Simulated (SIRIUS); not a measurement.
# AlP (F-43m) in SIRIUS: convergence with smearing width

Aim: find how far smearing width must go before the results for AlP settle, at LDA. This setting moves, with any that are tied to it; all else stays.

Everything below comes from runs of SIRIUS 7.10.0. Logs are shortened: lines on timing, memory, paths and dates and some standing lists are left out, and cuts for length are marked. The log counts tension as positive stress, the text compression.

**1. The structure**

Symmetry: F-43m, No. 216, cubic system. Conventional cell: a = 5.451 Å, b = 5.451 Å, c = 5.451 Å, α = 90.00°, β = 90.00°, γ = 90.00°. Around P (site symmetry -43m) lie 4 Al at 2.36 Å. Around Al (site symmetry -43m) lie 4 P at 2.36 Å.

**2. With smearing width 0.4 eV**

Contents of sirius.json:

```json
{
  "control": {
    "processing_unit": "cpu",
    "verbosity": 2,
    "num_bands_to_print": 10,
    "print_forces": true,
    "print_stress": true
  },
  "parameters": {
    "electronic_structure_method": "pseudopotential",
    "xc_functionals": ["XC_LDA_X", "XC_LDA_C_PW"],
    "gk_cutoff": 7.0,
    "pw_cutoff": 14.0,
    "ngridk": [8, 8, 8],
    "shiftk": [0, 0, 0],
    "smearing": "fermi_dirac",
    "smearing_width": 0.0146997289,
    "num_bands": 10,
    "num_mag_dims": 0,
    "num_dft_iter": 100,
    "energy_tol": 1e-08,
    "density_tol": 1e-06
  },
  "iterative_solver": {
    "type": "davidson",
    "min_tolerance": 1e-10
  },
  "mixer": {
    "type": "anderson",
    "beta": 0.7,
    "max_history": 8
  },
  "settings": {
    "tol_ne": 1e-10
  },
  "unit_cell": {
    "lattice_vectors": [
      [0.0, 0.707106781187, 0.707106781187],
      [0.707106781187, 0.0, 0.707106781187],
      [0.707106781187, 0.707106781187, 0.0]
    ],
    "lattice_vectors_scale": 7.2838341955,
    "atom_coordinate_units": "lattice",
    "atom_types": ["P", "Al"],
    "atom_files": {
      "P": "P.json",
      "Al": "Al.json"
    },
    "atoms": {
      "P": [
        [0.75, 0.75, 0.75]
      ],
      "Al": [
        [0.0, 0.0, 0.0]
      ]
    }
  }
}
```

Potentials or basis: PseudoDojo 0.4.1 LDA stringent (scalar relativistic).

Run with:

```
upf_to_json P.upf
upf_to_json Al.upf
OMP_NUM_THREADS=1 sirius.scf --input=sirius.json --output=out.json --task=0
```

Run time: 29 s. Hardware: 1 thread of Arm Neoverse N1, shared host; peak memory 0.2 GiB.

What came out:

```yaml
Free_energy: -254.7764 eV
Pressure: -1.2 GPa
Band_gap_on_the_k_mesh: 1.46 eV
```

**3. With smearing width 0.3 eV**

Changes to sirius.json since step 2:

```diff
@@ -16,3 +16,3 @@
     "smearing": "fermi_dirac",
-    "smearing_width": 0.0146997289,
+    "smearing_width": 0.0110247967,
     "num_bands": 10,
@@ -37,7 +37,6 @@
     "lattice_vectors": [
-      [0.0, 0.707106781187, 0.707106781187],
-      [0.707106781187, 0.0, 0.707106781187],
-      [0.707106781187, 0.707106781187, 0.0]
+      [0.0, 5.150448552668, 5.150448552668],
+      [5.150448552668, 0.0, 5.150448552668],
+      [5.150448552668, 5.150448552668, 0.0]
     ],
-    "lattice_vectors_scale": 7.2838341955,
     "atom_coordinate_units": "lattice",
```

Potentials or basis: PseudoDojo 0.4.1 LDA stringent (scalar relativistic).

Run with:

```
upf_to_json P.upf
upf_to_json Al.upf
OMP_NUM_THREADS=1 sirius.scf --input=sirius.json --output=out.json --task=0
```

Run time: 28 s. Hardware: 1 thread of Arm Neoverse N1, shared host; peak memory 0.2 GiB.

The run converged. Its results:

```
Free energy            : -254.7619 eV
Pressure               : -1.2 GPa
Band gap on the k mesh : 1.45 eV
```

**4. With smearing width 0.2 eV**

Changes to sirius.json since step 3:

```diff
@@ -16,3 +16,3 @@
     "smearing": "fermi_dirac",
-    "smearing_width": 0.0110247967,
+    "smearing_width": 0.0073498644,
     "num_bands": 10,
```

Run with:

```
upf_to_json P.upf
upf_to_json Al.upf
OMP_NUM_THREADS=1 sirius.scf --input=sirius.json --output=out.json --task=0
```

It took 27 s on 1 thread of Arm Neoverse N1, shared host; peak memory 0.2 GiB.

Results (log left out):

```
Free energy            : -254.7575 eV
Pressure               : -1.2 GPa
Band gap on the k mesh : 1.45 eV
```

**5. With smearing width 0.136 eV**

Changes to sirius.json since step 4:

```diff
@@ -16,3 +16,3 @@
     "smearing": "fermi_dirac",
-    "smearing_width": 0.0073498644,
+    "smearing_width": 0.0049979078,
     "num_bands": 10,
@@ -37,6 +37,7 @@
     "lattice_vectors": [
-      [0.0, 5.150448552668, 5.150448552668],
-      [5.150448552668, 0.0, 5.150448552668],
-      [5.150448552668, 5.150448552668, 0.0]
+      [0.0, 0.707106781187, 0.707106781187],
+      [0.707106781187, 0.0, 0.707106781187],
+      [0.707106781187, 0.707106781187, 0.0]
     ],
+    "lattice_vectors_scale": 7.2838341955,
     "atom_coordinate_units": "lattice",
```

Run with:

```
upf_to_json P.upf
upf_to_json Al.upf
OMP_NUM_THREADS=1 sirius.scf --input=sirius.json --output=out.json --task=0
```

Wall time 27 s (1 thread of Arm Neoverse N1, shared host); peak memory 0.2 GiB.

The run converged. Its results:

| Quantity | Value |
| --- | --- |
| Free energy | -254.7571 eV |
| Pressure | -1.2 GPa |
| Band gap on the k mesh | 1.45 eV |

**6. With smearing width 0.1 eV**

Changes to sirius.json since step 5:

```diff
@@ -16,3 +16,3 @@
     "smearing": "fermi_dirac",
-    "smearing_width": 0.0049979078,
+    "smearing_width": 0.0036749322,
     "num_bands": 10,
@@ -37,7 +37,6 @@
     "lattice_vectors": [
-      [0.0, 0.707106781187, 0.707106781187],
-      [0.707106781187, 0.0, 0.707106781187],
-      [0.707106781187, 0.707106781187, 0.0]
+      [0.0, 5.150448552668, 5.150448552668],
+      [5.150448552668, 0.0, 5.150448552668],
+      [5.150448552668, 5.150448552668, 0.0]
     ],
-    "lattice_vectors_scale": 7.2838341955,
     "atom_coordinate_units": "lattice",
```

Potentials or basis: PseudoDojo 0.4.1 LDA stringent (scalar relativistic).

Run with:

```
upf_to_json P.upf
upf_to_json Al.upf
OMP_NUM_THREADS=1 sirius.scf --input=sirius.json --output=out.json --task=0
```

Wall time 27 s (1 thread of Arm Neoverse N1, shared host); peak memory 0.2 GiB.

The run converged. Its results:

| Item | Value |
| --- | --- |
| Free energy | -254.7570 eV |
| Pressure | -1.2 GPa |
| Band gap on the k mesh | 1.45 eV |

**7. With smearing width 0.05 eV**

Changes to sirius.json since step 6:

```diff
@@ -16,3 +16,3 @@
     "smearing": "fermi_dirac",
-    "smearing_width": 0.0036749322,
+    "smearing_width": 0.0018374661,
     "num_bands": 10,
```

Run with:

```
upf_to_json P.upf
upf_to_json Al.upf
OMP_NUM_THREADS=1 sirius.scf --input=sirius.json --output=out.json --task=0
```

Run time: 26 s. Hardware: 1 thread of Arm Neoverse N1, shared host; peak memory 0.2 GiB.

Results (log left out):

| Item | Value |
| --- | --- |
| Free energy | -254.7570 eV |
| Pressure | -1.2 GPa |
| Band gap on the k mesh | 1.45 eV |

**8. With smearing width 0.025 eV**

Changes to sirius.json since step 7:

```diff
@@ -16,3 +16,3 @@
     "smearing": "fermi_dirac",
-    "smearing_width": 0.0018374661,
+    "smearing_width": 0.0009187331,
     "num_bands": 10,
```

Run with:

```
upf_to_json P.upf
upf_to_json Al.upf
OMP_NUM_THREADS=1 sirius.scf --input=sirius.json --output=out.json --task=0
```

Run time: 26 s. Hardware: 1 thread of Arm Neoverse N1, shared host; peak memory 0.2 GiB.

Results (log left out):

```
Free energy            : -254.7570 eV
Pressure               : -1.2 GPa
Band gap on the k mesh : 1.45 eV
```

**9. With smearing width 0.01 eV**

Changes to sirius.json since step 8:

```diff
@@ -16,3 +16,3 @@
     "smearing": "fermi_dirac",
-    "smearing_width": 0.0009187331,
+    "smearing_width": 0.0003674932,
     "num_bands": 10,
@@ -37,6 +37,7 @@
     "lattice_vectors": [
-      [0.0, 5.150448552668, 5.150448552668],
-      [5.150448552668, 0.0, 5.150448552668],
-      [5.150448552668, 5.150448552668, 0.0]
+      [0.0, 0.707106781187, 0.707106781187],
+      [0.707106781187, 0.0, 0.707106781187],
+      [0.707106781187, 0.707106781187, 0.0]
     ],
+    "lattice_vectors_scale": 7.2838341955,
     "atom_coordinate_units": "lattice",
```

Potentials or basis: PseudoDojo 0.4.1 LDA stringent (scalar relativistic).

Run with:

```
upf_to_json P.upf
upf_to_json Al.upf
OMP_NUM_THREADS=1 sirius.scf --input=sirius.json --output=out.json --task=0
```

Standard output:

```text
[info] SIRIUS version : 7.10.0
[info] number of MPI ranks           : 1
[info] MPI grid                      : 1 1
[info] maximum number of OMP threads : 1
[fft] FFT context for density and potential
[fft] =====================================
[fft]   comm size                             : 1
[fft]   plane wave cutoff                     : 14
[fft]   grid size                             : 36 36 36   total : 46656
[fft]   grid limits                           : -17 18   -17 18   -17 18
[fft]   number of G-vectors within the cutoff : 6314
[fft]   local number of G-vectors             : 6314
[fft]   number of G-shells                    : 373
[fft] FFT context for coarse grid
[fft] =====================================
[fft]   comm size                             : 1
[fft]   plane wave cutoff                     : 14
[fft]   grid size                             : 36 36 36   total : 46656
[fft]   grid limits                           : -17 18   -17 18   -17 18
[fft]   number of G-vectors within the cutoff : 6314
[fft]   local number of G-vectors             : 6314
[fft]   number of G-shells                    : 373
[unit cell] lattice vectors
[unit cell]   a1 :       0.0000000000      5.1504485527      5.1504485527
[unit cell]   a2 :       5.1504485527      0.0000000000      5.1504485527
[unit cell]   a3 :       5.1504485527      5.1504485527      0.0000000000
[unit cell] reciprocal lattice vectors
[unit cell]   b1 :      -0.6099648645      0.6099648645      0.6099648645
[unit cell]   b2 :       0.6099648645     -0.6099648645      0.6099648645
[unit cell]   b3 :       0.6099648645      0.6099648645     -0.6099648645
[unit cell] unit cell volume :       273.25313665 [a.u.^3]
[unit cell] 1/sqrt(omega)    :         0.06049471
[unit cell] MT volume        :         0.00000000 ( 0.00%)
[unit cell] IT volume        :       273.25313665 (100.00%)
[unit cell] number of atom types : 2
[unit cell] type id : 0 symbol :  P mt_radius :  12.970000 num_atoms : 1
[unit cell] type id : 1 symbol : Al mt_radius :  18.530000 num_atoms : 1
[unit cell] total number of atoms : 2
[unit cell] number of symmetry classes : 2
[unit cell] number of PAW atoms : 0
[unit cell] atom id  type id  class id             position                      vector_field
[unit cell] ------------------------------------------------------------------------------------------
[unit cell]      0        0        0      0.75000   0.75000   0.75000      0.00000   0.00000   0.00000
[unit cell]      1        1        1      0.00000   0.00000   0.00000      0.00000   0.00000   0.00000
[unit cell] atom id         position (Cartesian, a.u.)
[... 367 lines left out ...]
[find] valence_eval_sum               :       0.12047073
[find] <rho|V^{XC}>                   :      -3.33757310
[find] <rho|E^{XC}>                   :      -3.17296710
[find] <mag|B^{XC}>                   :       0.00000000
[find] <rho|V^{H}>                    :       1.82573855
[find] one-electron contribution      :       1.63230527 (Ha),       3.26461054 (Ry)
[find] hartree contribution           :       0.91286928
[find] xc contribution                :      -3.17296710
[find] ewald contribution             :      -8.73435526
[find] PAW contribution               :       0.00000000
[find] smearing (-TS)                 :      -0.00000000
[find] SCF correction                 :       0.00000002
[find] Total energy                   :      -9.36214778 (Ha),     -18.72429557 (Ry)
[find] Free energy (E-TS)             :      -9.36214778 (Ha),     -18.72429557 (Ry)
[find] band gap (eV)                  :       1.44501271
[find] Efermi                         :       0.22189992
[find] iteration : 16, RMS : 4.634520390719e-09, energy difference : -7.087663789207e-13
[find] Hartree energy of density residual : 3.408605370689e-15
[find] bands are converged : true
[find] iterative solver converged : true
[find] converged after 17 SCF iterations!
[find] Charges and magnetic moments
[find] --------------------------------------------------------------------------------
[find] total charge          : 8.000000
[find] Energy
[find] --------------------------------------------------------------------------------
[find] valence_eval_sum               :       0.12047073
[find] <rho|V^{XC}>                   :      -3.33757310
[find] <rho|E^{XC}>                   :      -3.17296710
[find] <mag|B^{XC}>                   :       0.00000000
[find] <rho|V^{H}>                    :       1.82573855
[find] one-electron contribution      :       1.63230527 (Ha),       3.26461054 (Ry)
[find] hartree contribution           :       0.91286928
[find] xc contribution                :      -3.17296710
[find] ewald contribution             :      -8.73435526
[find] PAW contribution               :       0.00000000
[find] smearing (-TS)                 :      -0.00000000
[find] SCF correction                 :       0.00000002
[find] Total energy                   :      -9.36214778 (Ha),     -18.72429557 (Ry)
[find] Free energy (E-TS)             :      -9.36214778 (Ha),     -18.72429557 (Ry)
[find] band gap (eV)                  :       1.44501271
[find] Efermi                         :       0.22189992
[ground_state] === stress tensor components [kbar] ===
[ground_state] === stress_kin ===
[ground_state] -2442.542763   -0.000000    0.000000
[ground_state]    -0.000000-2442.542763    0.000000
[ground_state]     0.000000    0.000000-2442.542763
[ground_state] === stress_har ===
[ground_state]  -327.627076   -0.000000    0.000000
[ground_state]    -0.000000 -327.627076    0.000000
[ground_state]     0.000000    0.000000 -327.627076
[ground_state] === stress_ewald ===
[ground_state]  3134.743766    0.000000   -0.000000
[ground_state]     0.000000 3134.743766   -0.000000
[ground_state]    -0.000000   -0.000000 3134.743766
[ground_state] === stress_vloc ===
[ground_state]   916.053630    0.000000   -0.000000
[ground_state]     0.000000  916.053630   -0.000000
[ground_state]    -0.000000   -0.000000  916.053630
[ground_state] === stress_xc ===
[ground_state]   177.230357    0.000000   -0.000000
[ground_state]     0.000000  177.230357   -0.000000
[ground_state]    -0.000000   -0.000000  177.230357
[ground_state] === stress_core ===
[ground_state]   782.136935    0.000000   -0.000000
[ground_state]     0.000000  782.136935   -0.000000
[ground_state]    -0.000000   -0.000000  782.136935
[ground_state] === stress_nonloc ===
[ground_state] -2228.230295   -0.000000    0.000000
[ground_state]    -0.000000-2228.230295    0.000000
[ground_state]     0.000000    0.000000-2228.230295
[ground_state] === stress_us_nl ===
[ground_state] -2228.230295   -0.000000    0.000000
[ground_state]    -0.000000-2228.230295    0.000000
[ground_state]     0.000000    0.000000-2228.230295
[ground_state] === stress_total ===
[ground_state]    11.764555    0.000000   -0.000000
[ground_state]     0.000000   11.764555   -0.000000
[ground_state]    -0.000000   -0.000000   11.764555
[ground_state] ==== total Forces in Ha/bohr =====
[ground_state] atom:    0, force:      -0.0000000     -0.0000000      0.0000000
[ground_state] atom:    1, force:      -0.0000000      0.0000000     -0.0000000
[ground_state] ==== ultrasoft contribution from Qij =====
[ground_state] atom:    0, force:       0.0000000      0.0000000      0.0000000
[ground_state] atom:    1, force:       0.0000000      0.0000000      0.0000000
[ground_state] ==== non-local contribution from Beta-projector =====
[ground_state] atom:    0, force:      -0.0000000      0.0000000      0.0000000
[ground_state] atom:    1, force:       0.0000000      0.0000000      0.0000000
[ground_state] ==== contribution from local potential =====
[ground_state] atom:    0, force:       0.0000000      0.0000000      0.0000000
[ground_state] atom:    1, force:      -0.0000000      0.0000000      0.0000000
[ground_state] ==== contribution from core density =====
[ground_state] atom:    0, force:       0.0000000      0.0000000      0.0000000
[ground_state] atom:    1, force:       0.0000000      0.0000000     -0.0000000
[ground_state] ==== Ewald forces from ions =====
[ground_state] atom:    0, force:      -0.0000000     -0.0000000      0.0000000
[ground_state] atom:    1, force:       0.0000000      0.0000000      0.0000000
[~DFT_ground_state] local op. applied: 11745
[~DFT_ground_state] evp. work count: 5082.43
[~DFT_ground_state] number of iterative solver steps: 1386
```

Wall time 26 s (1 thread of Arm Neoverse N1, shared host); peak memory 0.2 GiB.

Results:

```yaml
Free_energy: -254.7570 eV
Pressure: -1.2 GPa
Band_gap_on_the_k_mesh: 1.45 eV
```

**10. The series at a glance**

```tsv
smearing width	energy less the tightest run, at zero smearing (meV/atom)	gap on the mesh (eV)	SCF cycles	CPU time (s)	peak memory (GiB)
0.4 eV	12.26	1.459	17	29	0.2
0.3 eV	3.72	1.450	17	28	0.2
0.2 eV	0.53	1.446	17	27	0.2
0.136 eV	0.05	1.445	17	27	0.2
0.1 eV	0.01	1.445	17	27	0.2
0.05 eV	0.00	1.445	17	26	0.2
0.025 eV	0.00	1.445	17	26	0.2
0.01 eV	0.00	1.445	17	26	0.2
```

Against the tightest run, the energy stays within 1 meV/atom from 0.2 eV on; the gap on the mesh stays within 0.01 eV from 0.3 eV on. The tightest run that finished is the yardstick and may itself not be fully converged.
